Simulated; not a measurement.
# CuAu3 (Pm-3m): further runs, part 2 of 2

### Step 3. Relaxation of cell and atoms, PBEsol, target pressure 20 GPa, at which the enthalpy is minimised

Input file input.yaml:

```yaml
crystal:
  lattice:
    - [3.98, 0.0, 0.0]
    - [0.0, 3.98, 0.0]
    - [0.0, 0.0, 3.98]
  atoms:
    - { symbol: Au, position: [0.5, 0.5, 0.0] }
    - { symbol: Au, position: [0.5, 0.0, 0.5] }
    - { symbol: Au, position: [0.0, 0.5, 0.5] }
    - { symbol: Cu, position: [0.0, 0.0, 0.0] }
kpoints:
  mp_grid: { grid: [7, 7, 7] }
scf:
  occupations: { method: fermi_dirac, width: 0.05 }
hamiltonian:
  xc: pbesol
  pseudopotentials: { kind: all_electron, lapw: { basis_error: 0.002 } }
output:
  forces: true
  stress: true
relax:
  f_tol: 0.005
  max_steps: 60
  cell: { p_target: 20 }
```

Potentials or basis: all-electron LAPW, scalar-relativistic.

Launch:

```sh
$ dft run input.yaml --threads 2 --pin off --max-ram 8192MiB --backend cpu --events-out ev --progress --plain --runs-dir out
```

Run time: 71 s. Hardware: 2 threads of Arm Neoverse V2, shared host; peak memory 0.52 GiB.

Results (log left out):

```
Free energy                                            : -1596245.7218 eV
Relaxed volume                                         : 14.33 Å³/atom
Relaxed cell                                           : a = 3.856 Å, b = 3.856 Å, c = 3.856 Å, α = 90.00°, β = 90.00°, γ = 90.00°
Space group after relaxing (to 0.05 Å)                 : Pm-3m (No. 221)
Energy change on relaxing (the enthalpy is what falls) : +75.5 meV/atom
Ionic steps                                            : 6
Pressure after relaxing                                : 20.0 GPa
```

The path:
| step | energy change (eV) | largest force (eV/Å) | volume (Å³) |
| --- | --- | --- | --- |
| 1 | 0.0000 | 0.0000 | 63.04 |
| 2 | 0.8435 | 0.0000 | 54.27 |
| 3 | 0.2313 | 0.0000 | 57.94 |
| 4 | 0.2942 | 0.0000 | 57.39 |
| 5 | 0.3019 | 0.0000 | 57.33 |
| 6 | 0.3019 | 0.0000 | 57.33 |

Final structure:
```
Au Cu
1.0
     3.85594    0.00000    0.00000
     0.00000    3.85594    0.00000
     0.00000    0.00000    3.85594
Au Cu
3 1
Direct
  0.50000 0.50000 0.00000
  0.50000 0.00000 0.50000
  0.00000 0.50000 0.50000
  0.00000 0.00000 0.00000
```

### Step 4. Relaxation of cell and atoms, PBEsol, target pressure 30 GPa, at which the enthalpy is minimised

Changes to input.yaml since step 3:

```diff
@@ -23,2 +23,2 @@
   max_steps: 60
-  cell: { p_target: 20 }
+  cell: { p_target: 30 }
```

Potentials or basis: all-electron LAPW, scalar-relativistic.

Launch:

```sh
$ dft run input.yaml --threads 2 --pin off --max-ram 8192MiB --backend cpu --events-out ev --progress --plain --runs-dir out
```

Log:

```text
Warning: RAYON_NUM_THREADS=2 ignored (pool sized by the plan → 2); use --threads N
The last accepted step is kept in <dir> (removed where the run ends without a failure and the disk answers)
LAPW: plane waves up to 8.287 Å⁻¹, error target 2.0e-3 eV per atom; small_component_spin mean_spin; Cu in spheres of 1.365 Å, 19 of its electrons in bands, Dirac shells []; Au in spheres of 1.365 Å, 43 of its electrons in bands, Dirac shells [] (how accurate: hamiltonian.pseudopotentials.lapw.basis_error, Limitations)
Engine: dft, aarch64-unknown-linux-gnu
Pseudopotentials: kind: all_electron
Pseudopotential: Au, LAPW, valence charge 43, lapw/all_electron/scalar/gaussian/Au, Koelling and Harmon's equation, gaussian nucleus
Pseudopotential: Cu, LAPW, valence charge 19, lapw/all_electron/scalar/gaussian/Cu, Koelling and Harmon's equation, gaussian nucleus
Functional definition: PBEsol
  exchange = pbesol_x
  correlation = pbesol_c
Crystal: 4 atoms, lattice volume = 63.045 Å³
Basis set: ecut = 261.6669939849066 eV, 619 PW (Γ), exchange–correlation at level 2
Bands: 89, of which v1, the nominal top of the filled ones, is band 74 counted from 1 (73 counted from 0)
Symmetry: 48 space group operations
[... 94 lines left out ...]
  Basis errors (estimates in eV, not in F): energy 4.5e-4 per atom: plane waves 4.1e-4 (2.2e-4 summed), levels above the bands 1.1e-154, relativity 1.3e-7, radial functions 3.5e-5, core shells 3.2e-7; eigenvalues (radial functions only) 4.2e-6; not estimated: angular momenta, meshes, grids; target (lapw.basis_error) 2.0e-3; muffin-tin radii Cu 1.308 Å, Au 1.308 Å
--- Forces (eV/Å), atoms counted from 1 ---
  atom   1  Au    -0.00000000     0.00000000     0.00000000
  atom   2  Au     0.00000000     0.00000000     0.00000000
  atom   3  Au     0.00000000     0.00000000    -0.00000000
  atom   4  Cu    -0.00000000    -0.00000000    -0.00000000
  max |Σ_I F_I| component: 4.54e-31 eV/Å
--- Stress (GPa, compression-positive) ---
       29.970600       0.000000       0.000000
        0.000000      29.970600       0.000000
        0.000000       0.000000      29.970600
  P = ⅓ Tr σ = 29.9706 GPa (299.706 kbar)
--- Relaxed structure (4 steps of the walk, 4 accepted, 1 SCFs on fresh bases) ---
  F+E_penalty+E_count = -1596245.43396397 eV   max|allowed force component| = 5.629e-31 eV/Å   (the final SCF, on the basis selected at the relaxed cell)
  cell:  # Å, volume = 55.4737 Å³
    - [3.813840123688036, -4.895071941984224e-34, 9.950638046000717e-34]
    - [2.4074124304840445e-35, 3.813840123688036, 0.0]
    - [9.950638046000717e-34, 0.0, 3.813840123688036]
  atoms:
    - { symbol: Au, position: [0.5, 0.5, 6.452026614362652e-35] }
    - { symbol: Au, position: [0.5, 1.1291046575134556e-33, 0.5] }
    - { symbol: Au, position: [-1.419445855159774e-33, 0.5, 0.5] }
    - { symbol: Cu, position: [2.838891710319555e-33, 4.83901996077195e-34, 6.452026614362586e-35] }
```

Wall time 63 s (2 threads of Arm Neoverse V2, shared host); peak memory 0.52 GiB.

What came out:

```
Free energy                                            : -1596245.4340 eV
Relaxed volume                                         : 13.87 Å³/atom
Relaxed cell                                           : a = 3.814 Å, b = 3.814 Å, c = 3.814 Å, α = 90.00°, β = 90.00°, γ = 90.00°
Space group after relaxing (to 0.05 Å)                 : Pm-3m (No. 221)
Energy change on relaxing (the enthalpy is what falls) : +147.4 meV/atom
Ionic steps                                            : 5
Pressure after relaxing                                : 30.0 GPa
```

Step by step:
```csv
step,energy change (eV),largest force (eV/Å),volume (Å³)
1,0.0000,0.0000,63.04
2,0.8435,0.0000,54.27
3,0.5325,0.0000,55.79
4,0.5897,0.0000,55.47
5,0.5897,0.0000,55.47
```

Final structure:
```yaml
crystal:
  lattice:
    - [3.81384, 0.00000, 0.00000]
    - [0.00000, 3.81384, 0.00000]
    - [0.00000, 0.00000, 3.81384]
  atoms:
    - { symbol: Au, position: [0.50000, 0.50000, 0.00000] }
    - { symbol: Au, position: [0.50000, 0.00000, 0.50000] }
    - { symbol: Au, position: [0.00000, 0.50000, 0.50000] }
    - { symbol: Cu, position: [0.00000, 0.00000, 0.00000] }
```

Spin-orbit coupling is left out, which matters for the levels of Au.

### Step 5. The runs side by side

| cell | pressure (GPa) |
| --- | --- |
| relaxed to 10 GPa | 10.0 |
| relaxed to 20 GPa | 20.0 |
| relaxed to 30 GPa | 30.0 |

Alike in all rows: task relaxation of cell and atoms; level PBEsol; potentials or basis all-electron LAPW, scalar-relativistic; no spin polarisation; k mesh 7 × 7 × 7; smearing fermi-dirac 0.05 eV; basis error allowed 0.002 eV/atom.

Compare energies only between runs with the same functional and basis.
